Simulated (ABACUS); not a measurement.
## ZrS under changes of volume

One of the cells (18.088 Å³/atom); the others are scaled copies at fixed shape and fractional positions:

```
Zr S
1.0
     0.00000    2.62500    2.62500
     2.62500    0.00000    2.62500
     2.62500    2.62500    0.00000
Zr S
1 1
Direct
  0.00000 0.00000 0.00000
  0.50000 0.50000 0.50000
```

| Item | Value |
| --- | --- |
| Program | ABACUS 3.10.1 |
| Functional | PBE |
| Potentials or basis | PseudoDojo NC SR 0.4.1 PBE standard |
| Cutoff | 898 eV |
| Density cutoff | 3592 eV |
| Basis | plane waves |
| k mesh | 9 × 9 × 9 |
| Occupations | fermi-dirac, width 0.05 eV |
| Spin | no spin polarisation |

```csv
volume (Å³/atom),energy over the lowest point (meV/atom),pressure (GPa)
17.003,?,?
17.364,5.76,4.1
17.726,0.00,1.1
18.088,0.63,-1.6
18.450,6.99,-3.9
18.811,18.46,-6.1
19.173,34.50,-8.0
```

**Question.** What does the run at 17.003 Å³/atom give?

**Answer.** Energy over the lowest point 18.67 meV/atom; pressure 7.4 GPa.

Worked out: A Birch-Murnaghan fit of order 3 (a polynomial in V^(-2/3)) to the other rows has its minimum at 17.87 Å³/atom with B0 = V·E''(V) = 134 GPa and B' = 4.5. It gives 18.66 meV/atom at 17.003 Å³/atom, against the run's 18.67, and -dE/dV = 7.4 GPa, against 7.4.

Energies are extrapolated to zero smearing.

Timing: 7 timed runs behind this (PBE equation of state; inputs of 2 atoms) needed 3.6 to 4.8 s of wall time each (median 4.5 s), on 4 MPI ranks of Intel Xeon 6975P-C (Granite Rapids). Launch command: `OMP_NUM_THREADS=1 mpirun -np 4 abacus > log`. The hosts were shared with other jobs, which can slow a run.
